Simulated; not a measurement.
Crystal: Li.

```
Li
1.0
    -1.75465    1.75465    1.75465
     1.75465   -1.75465    1.75465
     1.75465    1.75465   -1.75465
Li
1
Direct
  0.00000 0.00000 0.00000
```

| Property | Result |
| --- | --- |
| Program | unnamed code |
| Task | relaxation of cell and atoms |
| Functional | PBE |
| Dispersion | D3(BJ) |
| Potentials or basis | built-in PAW |
| Cutoff | 420 eV (not typed: the program's choice for these potentials) |
| k mesh | 11 × 11 × 11 |
| Occupations | fermi-dirac, width 0.05 eV |
| Spin | no spin polarisation |

At the start: volume 21.61 Å³/atom.

Where does the relaxation end?

It ends after 5 steps and the volume is 18.36 Å³/atom (-15.0 %); space group Im-3m (No. 229, to 0.05 Å).

The path:
```
step  energy change (eV)  largest force (eV/Å)  volume (Å³)
   1              0.0000                0.0000        21.61
   2             -0.0146                0.0000        20.19
   3             -0.0224                0.0000        17.92
   4             -0.0228                0.0000        18.36
   5             -0.0228                0.0000        18.36
```

Final structure:
```yaml
crystal:
  lattice:
    - [-1.66193, 1.66193, 1.66193]
    - [1.66193, -1.66193, 1.66193]
    - [1.66193, 1.66193, -1.66193]
  atoms:
    - { symbol: Li, position: [0.00000, 0.00000, 0.00000] }
```

The cell as given is a measured one (21.61 Å³/atom); PBE+D3(BJ) puts the equilibrium volume -15.0 % from it, thermal expansion not counted.

Caveat: the volume moved by over 15 %; the plane-wave basis is chosen anew once the cell has moved, so the energies of steps on either side of that aren't comparable; the volume moved by -15 % from the deposited cell, more than functionals usually miss; pairwise dispersion overbinds metals, which lowers pressure and volume.

Timing: the PBE+D3(BJ) cell relaxation behind this needed 1.4 s of wall time on 2 threads of Intel Xeon at 2.7 GHz, with a peak memory of 0.3 GiB. Command: `dft run input.yaml --threads 2 --pin off --max-ram 5632MiB --backend cpu --events-out ev --progress --plain --runs-dir out`. The host was shared, and the program was a development build.
